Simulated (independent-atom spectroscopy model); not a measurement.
**NiC₂S₂N₂: electron backscattering and penetration**

Material: NiC₂S₂N₂, density 2.599 g/cm³ (from a cell in the Crystallography Open Database). Monte Carlo simulation with 6000 electron tracks, free-atom Dirac elastic cross sections and the Joy-Luo stopping power; no straggling, secondaries or channelling.

Beam tilt 0° from the normal.

| beam (keV) | backscatter coefficient | mean exit energy / beam energy | depth holding 99 % of tracks (nm) | median deposition depth (nm) | radius holding 90 % of exits (nm) |
| --- | --- | --- | --- | --- | --- |
| 2 | 0.20 | 0.63 | 76 | 26 | 41 |
| 3 | 0.20 | 0.63 | 140 | 50 | 76 |
| 20 | 0.19 | 0.62 | 3300 | 1200 | 2000 |

Run: 0.79 s of CPU time on 1 thread of Intel(R) Xeon(R) Processor @ 2.60GHz (shared host), peak memory 0.87 GiB.
